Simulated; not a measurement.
# Ti2Pd: lattice vibrations and screening, part 3 of 4

This session takes Ti2Pd and sets out to find the equilibrium cell, relax to small forces and stress, get the zone-centre modes and read the electric field gradients at the nuclei.

DFT PBEsol, scalar-relativistic, plane waves, PAW. Earlier steps stand in the parts before.

## Step 5: Relaxing to 0.001 eV/Å, with the smearing for a metal

Response functions are second derivatives at a minimum, so forces and stress are first brought close to zero on the mesh and occupations that the response runs use.

input.yaml reads:

```yaml
crystal:
  lattice:
    - [-1.5432363906, 1.5432363906, 4.8965571038]
    - [1.5432363906, -1.5432363906, 4.8965571038]
    - [1.5432363906, 1.5432363906, -4.8965571038]
  atoms:
    - { symbol: Ti, position: [0.3357540991, 0.3357540991, 0.0] }
    - { symbol: Ti, position: [0.6642459009, 0.6642459009, 0.0] }
    - { symbol: Pd, position: [0.0, 0.0, 0.0] }
basis:
  ecutwfc: 420
kpoints:
  mp_grid: { grid: [20, 20, 20] }
hamiltonian:
  xc: pbesol
scf:
  occupations: { method: fermi_dirac, width: 0.15 }
output:
  forces: true
  stress: true
  eigenvalues: true
relax:
  adjacent_minimum: "off"
  f_tol: 0.001
  max_steps: 60
  cell: { stress_tol: 0.01 }
```

Started as:

```sh
dft run input.yaml --threads 1 --pin off --max-ram 2560MiB --backend cpu --events-out ev --progress --plain --runs-dir out
```

What it wrote:

```text
Warning: RAYON_NUM_THREADS=1 ignored (pool sized by the plan → 1); use --threads N
basis.fft_grid_basis auto: the FFT boxes are laid along the combinations [[1, 0, 1], [0, 1, 1], [0, 0, 1]] of the cell's own vectors, 3.086, 3.086 and 5.361 Å long. The dense box has 24×24×36 points. Along the cell's own vectors, as sized, it would have 36×36×36, 2.25 times as many. Of the 16 symmetry operations that the crystal satisfies within crystal.symmetry.tolerance (time reversal apart; of a slab, those that keep its plane) the dense box along the cell's own vectors carries 16, and the one as laid loses 12 of those. basis.fft_grid_basis: typed keeps the cell's own vectors: state it where this run's energies or levels are differenced outside the engine with another run's, or held beside a run that keeps those vectors.
band count auto-derived: 27 (N_el = 42.0; filled up to band 21; 26 by the electrons, moments and atoms)
Engine: dft, aarch64-unknown-linux-gnu
Pseudopotentials: kind: paw
Pseudopotential: Ti, paw, valence charge 12, recommended cutoff 420 eV (normal), Ti.paw
Pseudopotential: Pd, paw, valence charge 18, recommended cutoff 420 eV (normal), Pd.paw
Functional definition: PBEsol
  exchange = pbesol_x
  correlation = pbesol_c
Crystal: 3 atoms, lattice volume = 46.646 Å³
Basis set: ecut = 420 eV, 925 PW (Γ), FFT grids on a1+a3, a2+a3, a3, exchange–correlation on 48×48×72 points (8 copies of the dense FFT grid, shifted against one another)
Bands: 27, of which v1, the nominal top of the filled ones, is band 21 counted from 1 (20 counted from 0)
Symmetry: 16 space group operations
Space group: I4/mmm (ITA 139), of the structure as read, at distance tolerance 3.6e-5 Å
k-points: 641 of 8000
Non-local potential: Ti, projectors of the file, l = 0: 3, l = 1: 2, l = 2: 3, l = 3: 1
Non-local potential: Pd, projectors of the file, l = 0: 2, l = 1: 2, l = 2: 2, l = 3: 1
PAW form: soft (Blöchl's): semilocal exchange-correlation on the pseudo side does not see the compensation charge
PAW frozen core: Ti, regenerated for the run's functional, and the local potential with it (the file was generated under x = pbe(κ = 0.804, μ = 0.2195149727645171), c = pbe(β = 0.06672455060314922))
PAW frozen core: Pd, regenerated for the run's functional, and the local potential with it (the file was generated under x = pbe(κ = 0.804, μ = 0.2195149727645171), c = pbe(β = 0.06672455060314922))
PAW one-centre angular grid: Ti, 590 points (default); XC on 64 Gauss nodes
PAW one-centre angular grid: Pd, 590 points (default); XC on 64 Gauss nodes
Initial density: superposition of atomic densities (neutral atoms: chi_scale 0, normalization atom), corrected by the library's trained network
Initial wavefunctions: pseudopotential atomic-orbital guess
Functional: x = pbesol(κ = 0.804, μ = 0.12345679012345678), c = pbesol(β = 0.046)
SCF iter   1: F=—  HF=-11855.933390 eV  |F-HF|=—  |Δ(HF+E_count)|=         —  Δρ=9.45e-3  dr2=5.96e-2  ethr=1.77e-3  ⟨swp⟩=4.2  Hψ=59778  notcnv=0
preconditioner: auto → Kerker (q_TF=auto, 2.681 Å⁻¹)  [metal: Δε(μ)=0.002 eV  Ē_g=4.635 eV  σ=0.150 eV  W_gap=0.00  n_scr=12 (ndim 8)  ℏωp=23.1 eV  f_vac=0.000  D(μ)=2.21/eV (n_scr^D=24)]
SCF iter   2: F=—  HF=-11855.924216 eV  |F-HF|=—  |Δ(HF+E_count)|=   9.17e-3  Δρ=4.47e-3  dr2=2.26e-2  ethr=1.42e-4  ⟨swp⟩=2.2  Hψ=25131  notcnv=0
SCF iter   3: F=—  HF=-11855.920009 eV  |F-HF|=—  |Δ(HF+E_count)|=   4.21e-3  Δρ=1.21e-3  dr2=2.62e-3  ethr=5.39e-5  ⟨swp⟩=1.9  Hψ=20397  notcnv=0
SCF iter   4: F=—  HF=-11855.919422 eV  |F-HF|=—  |Δ(HF+E_count)|=   5.87e-4  Δρ=2.90e-4  dr2=7.55e-5  ethr=6.23e-6  ⟨swp⟩=2.0  Hψ=23099  notcnv=0
SCF iter   5: F=—  HF=-11855.919398 eV  |F-HF|=—  |Δ(HF+E_count)|=   2.40e-5  Δρ=7.45e-5  dr2=1.96e-6  ethr=1.80e-7  ⟨swp⟩=2.0  Hψ=22004  notcnv=0
SCF iter   6: F=—  HF=-11855.919398 eV  |F-HF|=—  |Δ(HF+E_count)|=   8.27e-8  Δρ=1.81e-5  dr2=1.41e-7  ethr=4.68e-9  ⟨swp⟩=2.8  Hψ=32827  notcnv=0
SCF iter   7: F=-11855.919398 eV  HF=-11855.919398 eV  |F-HF|=1.33e-9  |Δ(HF+E_count)|=   1.43e-8  Δρ=3.47e-6  dr2=5.10e-9  ethr=2.38e-10  ⟨swp⟩=4.5  Hψ=57690  notcnv=0
SCF 1 converged in 7 iterations: F = -11855.919398 eV  dr2 = 5.10e-9
relax step   1: F+E_penalty+E_count = -11855.91939801 eV  Δ(F+E_penalty+E_count) = +0.000e0 eV  max|allowed force component| = 5.653e-3 eV/Å  Δτ_max = 0.0000 Å  P = +0.308 GPa  Ω = 46.646 Å³  (7 SCF iters, dr2 threshold 1.00e-7 eV, accepted)
Crystal: 3 atoms, lattice volume = 46.816 Å³
Initial density: handed on by an earlier stage of this run
Initial wavefunctions: those handed on with the density
iter 1 solved again at ethr=9.18e-6 eV; its pass at ethr=3.10e-3 eV (dr2=3.85e-3 eV) is discarded
SCF iter   1: F=—  HF=-11855.919946 eV  |F-HF|=—  |Δ(HF+E_count)|=         —  Δρ=1.86e-3  dr2=3.95e-3  ethr=9.18e-6  ⟨swp⟩=1.0  Hψ=68136  notcnv=0
preconditioner: auto → Kerker (q_TF=auto, 2.679 Å⁻¹)  [metal: Δε(μ)=0.006 eV  Ē_g=4.566 eV  σ=0.150 eV  W_gap=0.01  n_scr=12 (ndim 8)  ℏωp=23.0 eV  f_vac=0.000  D(μ)=2.23/eV (n_scr^D=24)]
SCF iter   2: F=—  HF=-11855.919603 eV  |F-HF|=—  |Δ(HF+E_count)|=   3.43e-4  Δρ=8.19e-4  dr2=1.05e-3  ethr=9.18e-6  ⟨swp⟩=1.0  Hψ=17307  notcnv=0
SCF iter   3: F=—  HF=-11855.919460 eV  |F-HF|=—  |Δ(HF+E_count)|=   1.43e-4  Δρ=1.87e-4  dr2=6.96e-5  ethr=2.50e-6  ⟨swp⟩=1.3  Hψ=17759  notcnv=0
SCF iter   4: F=—  HF=-11855.919439 eV  |F-HF|=—  |Δ(HF+E_count)|=   2.16e-5  Δρ=3.64e-5  dr2=8.20e-7  ethr=1.66e-7  ⟨swp⟩=2.0  Hψ=21248  notcnv=0
iter 5 did not close the SCF: its close was put off for the readings that it lacked (scf_convergence_deferred on its scf_iter line)
SCF iter   5: F=-11855.919438 eV  HF=-11855.919438 eV  |F-HF|=2.96e-8  |Δ(HF+E_count)|=   1.55e-7  Δρ=8.93e-6  dr2=4.22e-8  ethr=1.95e-9  ⟨swp⟩=2.0  Hψ=23241  notcnv=0
SCF iter   6: F=-11855.919438 eV  HF=-11855.919438 eV  |F-HF|=2.15e-9  |Δ(HF+E_count)|=   9.17e-9  Δρ=2.53e-6  dr2=3.17e-9  ethr=1.00e-10  ⟨swp⟩=2.0  Hψ=53009  notcnv=0
SCF 2 converged in 6 iterations: F = -11855.919438 eV  dr2 = 3.17e-9
relax step   2: F+E_penalty+E_count = -11855.91943842 eV  Δ(F+E_penalty+E_count) = -4.041e-5 eV  max|allowed force component| = 3.198e-3 eV/Å  Δτ_max = 0.0009 Å  P = -0.234 GPa  Ω = 46.816 Å³  energy of the carried Pulay correction = -2.853e-5 eV  (6 SCF iters, dr2 threshold 3.00e-7 eV, accepted)
Crystal: 3 atoms, lattice volume = 46.747 Å³
iter 1 solved again at ethr=1.23e-6 eV; its pass at ethr=3.10e-3 eV (dr2=5.17e-4 eV) is discarded
SCF iter   1: F=—  HF=-11855.919583 eV  |F-HF|=—  |Δ(HF+E_count)|=         —  Δρ=6.74e-4  dr2=5.25e-4  ethr=1.23e-6  ⟨swp⟩=1.0  Hψ=67099  notcnv=0
preconditioner: auto → Kerker (q_TF=auto, 2.680 Å⁻¹)  [metal: Δε(μ)=0.005 eV  Ē_g=4.549 eV  σ=0.150 eV  W_gap=0.01  n_scr=12 (ndim 8)  ℏωp=23.0 eV  f_vac=0.000  D(μ)=2.22/eV (n_scr^D=24)]
SCF iter   2: F=—  HF=-11855.919545 eV  |F-HF|=—  |Δ(HF+E_count)|=   3.77e-5  Δρ=3.01e-4  dr2=1.43e-4  ethr=1.23e-6  ⟨swp⟩=1.0  Hψ=17307  notcnv=0
SCF iter   3: F=—  HF=-11855.919509 eV  |F-HF|=—  |Δ(HF+E_count)|=   3.58e-5  Δρ=6.81e-5  dr2=9.35e-6  ethr=3.41e-7  ⟨swp⟩=1.3  Hψ=17805  notcnv=0
iter 4 did not close the SCF: its close was put off for the readings that it lacked (scf_convergence_deferred on its scf_iter line)
SCF iter   4: F=-11855.919508 eV  HF=-11855.919508 eV  |F-HF|=5.93e-8  |Δ(HF+E_count)|=   1.65e-6  Δρ=1.34e-5  dr2=9.74e-8  ethr=2.23e-8  ⟨swp⟩=2.0  Hψ=21245  notcnv=0
iter 5 did not close the SCF: its close was put off for the readings that it lacked (scf_convergence_deferred on its scf_iter line)
SCF iter   5: F=-11855.919508 eV  HF=-11855.919508 eV  |F-HF|=3.20e-9  |Δ(HF+E_count)|=   1.53e-8  Δρ=3.17e-6  dr2=4.85e-9  ethr=2.32e-10  ⟨swp⟩=2.0  Hψ=23170  notcnv=0
SCF iter   6: F=-11855.919508 eV  HF=-11855.919508 eV  |F-HF|=2.73e-10  |Δ(HF+E_count)|=  9.17e-10  Δρ=8.93e-7  dr2=3.97e-10  ethr=1.16e-11  ⟨swp⟩=2.0  Hψ=49727  notcnv=0
SCF 3 converged in 6 iterations: F = -11855.919508 eV  dr2 = 3.97e-10
relax step   3: F+E_penalty+E_count = -11855.91950779 eV  Δ(F+E_penalty+E_count) = -6.937e-5 eV  max|allowed force component| = 3.010e-4 eV/Å  Δτ_max = 0.0003 Å  P = -0.007 GPa  Ω = 46.747 Å³  energy of the carried Pulay correction = -1.692e-5 eV  (6 SCF iters, dr2 threshold 1.64e-7 eV, accepted)
Crystal: 3 atoms, lattice volume = 46.745 Å³
iter 1 solved again at ethr=1.23e-9 eV; its pass at ethr=3.10e-3 eV (dr2=5.18e-7 eV) is discarded
SCF iter   1: F=—  HF=-11855.919517 eV  |F-HF|=—  |Δ(HF+E_count)|=         —  Δρ=2.86e-5  dr2=2.11e-7  ethr=1.23e-9  ⟨swp⟩=2.1  Hψ=81520  notcnv=0
preconditioner: auto → Kerker (q_TF=auto, 2.680 Å⁻¹)  [metal: Δε(μ)=0.004 eV  Ē_g=4.555 eV  σ=0.150 eV  W_gap=0.01  n_scr=12 (ndim 8)  ℏωp=23.0 eV  f_vac=0.000  D(μ)=2.22/eV (n_scr^D=24)]
SCF iter   2: F=—  HF=-11855.919509 eV  |F-HF|=—  |Δ(HF+E_count)|=   8.09e-6  Δρ=1.61e-5  dr2=7.33e-8  ethr=5.02e-10  ⟨swp⟩=1.0  Hψ=17307  notcnv=0
SCF iter   3: F=—  HF=-11855.919509 eV  |F-HF|=—  |Δ(HF+E_count)|=   1.87e-8  Δρ=2.05e-6  dr2=1.49e-9  ethr=1.74e-10  ⟨swp⟩=2.1  Hψ=27214  notcnv=0
iter 4 did not close the SCF: its close was put off for the readings that it lacked (scf_convergence_deferred on its scf_iter line)
SCF iter   4: F=-11855.919509 eV  HF=-11855.919509 eV  |F-HF|=1.56e-10  |Δ(HF+E_count)|=  1.47e-10  Δρ=5.72e-7  dr2=1.95e-10  ethr=3.54e-12  ⟨swp⟩=2.0  Hψ=23096  notcnv=0
iter 5 did not close the SCF: its close was put off for the readings that it lacked (scf_convergence_deferred on its scf_iter line)
SCF iter   5: F=-11855.919509 eV  HF=-11855.919509 eV  |F-HF|=5.46e-12  |Δ(HF+E_count)|=  1.82e-11  Δρ=1.30e-7  dr2=6.81e-12  ethr=1.00e-12  ⟨swp⟩=1.0  Hψ=17308  notcnv=0
SCF iter   6: F=-11855.919509 eV  HF=-11855.919509 eV  |F-HF|=3.64e-12  |Δ(HF+E_count)|=    0.00e0  Δρ=3.21e-8  dr2=6.25e-13  ethr=1.00e-12  ⟨swp⟩=1.6  Hψ=38876  notcnv=0
SCF 4 converged in 6 iterations: F = -11855.919509 eV  dr2 = 6.25e-13
relax step   4: F+E_penalty+E_count = -11855.91950892 eV  Δ(F+E_penalty+E_count) = -1.133e-6 eV  max|allowed force component| = 1.493e-5 eV/Å  Δτ_max = 0.0000 Å  P = +0.001 GPa  Ω = 46.745 Å³  energy of the carried Pulay correction = -1.661e-5 eV  (6 SCF iters, dr2 threshold 4.92e-10 eV, accepted)
Initial wavefunctions: pseudopotential atomic-orbital guess (no wavefunctions were taken with the density)
iter 1 solved again at ethr=4.39e-8 eV; its pass at ethr=3.10e-3 eV (dr2=1.85e-5 eV) is discarded
SCF iter   1: F=—  HF=-11855.919534 eV  |F-HF|=—  |Δ(HF+E_count)|=         —  Δρ=3.26e-6  dr2=1.07e-9  ethr=4.39e-8  ⟨swp⟩=2.9  Hψ=103013  notcnv=0
eigensolver tolerance schedule: the retry pair's looser diagonalisation over-reported the residual by 17213.98 of it (diagonalisation noise at 0.32 of the residual, at the tolerance the schedule requests for it); recorded, not acted on — ethr = c·dr2/N_el stays at c = 1.0e-1
SCF iter   2: F=—  HF=-11855.919526 eV  |F-HF|=—  |Δ(HF+E_count)|=   8.28e-6  Δρ=1.57e-6  dr2=4.12e-10  ethr=2.55e-12  ⟨swp⟩=2.5  Hψ=34109  notcnv=0
SCF iter   3: F=—  HF=-11855.919526 eV  |F-HF|=—  |Δ(HF+E_count)|=  8.00e-11  Δρ=6.50e-7  dr2=8.11e-11  ethr=1.00e-12  ⟨swp⟩=1.0  Hψ=17312  notcnv=0
SCF iter   4: F=—  HF=-11855.919526 eV  |F-HF|=—  |Δ(HF+E_count)|=  1.46e-11  Δρ=5.10e-8  dr2=1.46e-12  ethr=1.00e-12  ⟨swp⟩=1.0  Hψ=17307  notcnv=0
iter 5 did not close the SCF: its close was put off for the readings that it lacked (scf_convergence_deferred on its scf_iter line)
SCF iter   5: F=-11855.919526 eV  HF=-11855.919526 eV  |F-HF|=1.82e-12  |Δ(HF+E_count)|=  1.82e-12  Δρ=1.36e-8  dr2=1.19e-13  ethr=1.00e-12  ⟨swp⟩=1.0  Hψ=17307  notcnv=0
iter 6 did not close the SCF: its close was put off for the readings that it lacked (scf_convergence_deferred on its scf_iter line)
SCF iter   6: F=-11855.919526 eV  HF=-11855.919526 eV  |F-HF|=0.00e0  |Δ(HF+E_count)|=  1.82e-12  Δρ=4.63e-9  dr2=1.31e-14  ethr=1.00e-12  ⟨swp⟩=1.0  Hψ=17307  notcnv=0
iter 7 did not close the SCF: its close was put off for the readings that it lacked (scf_convergence_deferred on its scf_iter line)
SCF iter   7: F=-11855.919526 eV  HF=-11855.919526 eV  |F-HF|=0.00e0  |Δ(HF+E_count)|=  3.64e-12  Δρ=1.10e-9  dr2=6.41e-16  ethr=1.00e-12  ⟨swp⟩=1.0  Hψ=17307  notcnv=0
iter 8 did not close the SCF: its close was put off for the readings that it lacked (scf_convergence_deferred on its scf_iter line)
SCF iter   8: F=-11855.919526 eV  HF=-11855.919526 eV  |F-HF|=0.00e0  |Δ(HF+E_count)|=    0.00e0  Δρ=2.19e-10  dr2=2.10e-17  ethr=1.00e-12  ⟨swp⟩=1.0  Hψ=17307  notcnv=0
SCF iter   9: F=-11855.919526 eV  HF=-11855.919526 eV  |F-HF|=3.64e-12  |Δ(HF+E_count)|=  3.64e-12  Δρ=3.35e-11  dr2=9.85e-19  ethr=1.00e-12  ⟨swp⟩=1.0  Hψ=37188  notcnv=0
SCF 5 converged in 9 iterations: F = -11855.919526 eV  dr2 = 9.85e-19
relax step   5: F+E_penalty+E_count = -11855.91952553 eV  Δ(F+E_penalty+E_count) = -1.661e-5 eV  max|allowed force component| = 1.273e-5 eV/Å  Δτ_max = 0.0000 Å  P = +0.001 GPa  Ω = 46.745 Å³  stress off target by 4.98e-3 GPa  SCF on the basis re-selected at this cell (its energy is not comparable with the rows above)  (9 SCF iters)
basis re-selected at this cell: Δ(F+E_penalty+E_count) = -1.661e-5 eV, ΔP = -0.000 GPa vs the last step (what re-selecting the basis moved, of the pressure what is left beyond the Pulay correction that the steps carried, after the strain that the cell walked since its last selection, with what the two solves' SCF thresholds leave and, on support functions, any second-order correction that the steps lacked; it is no measure of the basis error at this ecutwfc). This SCF's stress stands 4.98e-3 GPa from its target on what of the cell is left free (relax.cell.stress_tol is 1.00e-2 GPa) and its largest allowed force component is 1.27e-5 eV/Å (relax.f_tol is 1.00e-3 eV/Å): within both
SCF converged after 9 iterations
Free energy (F): -11855.919526 eV
Harris-Foulkes:  -11855.919526 eV  (|F-HF|=3.64e-12)
Internal energy: -11855.742940 eV  (E = F + TS)
E sigma→0 (E₀):  -11855.831233 eV
Entropy (-TS):   -0.176586 eV (-58.862 meV/atom)
Fermi energy:    16.538096 eV
--- Per-component energies (eV) ---
  E_band       = -457.234151
  E_kinetic    = 1060.612080
  E_local      = -3542.731899  (includes V_loc(G=0)·N_el)
  E_nonlocal   = 234.992570
  E_hartree    = 1458.169276
  E_xc         = -363.129844
  E_vxc        = -456.889803  (∫ρ·V_xc dr)
  E_paw        = -5728.821008  (= ΣΔE_a)
  E_vpaw       = -669.556130  (= ΣTr[D̂ρ^β])
  E_aug_tail   = 0.000479  (compensation charges beyond the density's cutoff)
  E_ewald      = -4975.415887
  E_core_change = 0.581293  (= ΣΔE_core)
  E_smearing   = -0.176586  (= −TS)
  E_closure    = 0.000000  (closes the sum)
  Σ components = -11855.919526   (vs F -11855.919526, Δ=0.00e0)
--- Forces (eV/Å), atoms counted from 1 ---
  atom   1  Ti     0.00000000     0.00000000    -0.00001273
  atom   2  Ti     0.00000000     0.00000000     0.00001273
  atom   3  Pd     0.00000000     0.00000000     0.00000000
  max |Σ_I F_I| component: 1.21e-17 eV/Å
--- Stress (GPa, compression-positive) ---
       -0.000930       0.000000       0.000000
        0.000000      -0.000930       0.000000
        0.000000       0.000000       0.004983
  P = ⅓ Tr σ = 0.0010 GPa (0.010 kbar)
--- Band table (eV; the first three rows and the last of 641) ---
  k-point 0: bands = ["-68.6776", "-40.1097", "-39.9552", "-34.4120", "-34.3860", "-34.3860", "-16.6438", "-16.4133", "-16.4133", "-16.2300", "-16.1524", "-16.1524", "9.4370", "11.5930", "11.7280", "13.3015", "13.3015", "13.6764", "13.9362", "14.9190", "17.4514", "17.7329", "17.7329", "17.8717", "18.4453", "18.4453", "18.4667"]
  k-point 1: bands = ["-68.6774", "-40.1070", "-39.9559", "-34.4119", "-34.3874", "-34.3873", "-16.6426", "-16.4212", "-16.4197", "-16.2219", "-16.1618", "-16.1554", "9.5348", "11.6318", "11.7738", "13.2121", "13.2483", "13.6290", "14.0780", "14.9866", "17.3027", "17.6282", "17.7324", "17.8417", "18.0542", "18.4903", "18.7568"]
  k-point 2: bands = ["-68.6769", "-40.0990", "-39.9580", "-34.4116", "-34.3914", "-34.3910", "-16.6396", "-16.4390", "-16.4380", "-16.2030", "-16.1881", "-16.1641", "9.8210", "11.7480", "11.9058", "13.0369", "13.1158", "13.4890", "14.3963", "15.1541", "16.8827", "17.4309", "17.7429", "17.7691", "17.8704", "18.6037", "18.7357"]
  k-point 640: bands = ["-68.6776", "-40.1061", "-39.9594", "-34.4113", "-34.3860", "-34.3860", "-16.5666", "-16.4155", "-16.4155", "-16.3125", "-16.1499", "-16.1499", "10.5569", "11.4434", "11.8018", "11.8615", "13.2432", "13.2432", "13.7066", "15.6525", "16.9592", "17.1325", "17.1325", "17.2115", "18.1843", "19.4395", "19.7311"]
--- Relaxed structure (4 steps of the walk, 4 accepted, 1 SCFs on fresh bases) ---
  F+E_penalty+E_count = -11855.91952553 eV   max|allowed force component| = 1.273e-5 eV/Å   (the final SCF, on the basis selected at the relaxed cell)
  cell:  # Å, volume = 46.7450 Å³
    - [-1.5431175794337582, 1.5431175794337582, 4.907690983148675]
    - [1.5431175794337582, -1.5431175794337582, 4.907690983148675]
    - [1.5431175794337582, 1.5431175794337582, -4.907690983148675]
  atoms:
    - { symbol: Ti, position: [0.3358120710465075, 0.3358120710465075, -1.559908389873188e-36] }
    - { symbol: Ti, position: [0.6641879289534925, 0.6641879289534925, -2.4811081829384217e-35] }
    - { symbol: Pd, position: [-5.304885963440172e-21, -5.3048859634401454e-21, 2.608085632072648e-35] }
```

Run time: 5.7 min. Hardware: 1 thread of Arm Neoverse N1, shared host; peak memory 0.93 GiB.

Step by step:

```
step  energy from step 1 (eV/cell)  largest force component (eV/Å)  pressure (GPa)  volume (Å³)
   1                        0.0000                          0.0057            0.31        46.65
   2                        0.0000                          0.0032           -0.23        46.82
   3                       -0.0001                          0.0003           -0.01        46.75
   4                       -0.0001                          0.0000            0.00        46.75
   5                       -0.0001                          0.0000            0.00        46.75
```

Step 1 is the start. Step 5 repeats the geometry before it on a plane-wave basis chosen anew for that cell, so its energy need not be comparable with the rows above.

Lengths and angles in the start's conventional setting:

|  | before | after | change |
| --- | --- | --- | --- |
| a (Å) | 3.086 | 3.086 | 0.0 % |
| b (Å) | 3.086 | 3.086 | 0.0 % |
| c (Å) | 9.793 | 9.815 | +0.2 % |
| volume (Å³/atom) | 15.55 | 15.58 | +0.2 % |
| shortest distance (Å) | 2.711 | 2.713 | +0.1 % |
| space group (0.01 Å) | I4/mmm | I4/mmm | same |

Forces and stress were held to the start's 16 operations: a distortion of lower symmetry was not tested.

(Part 3 of 4 ends here.)
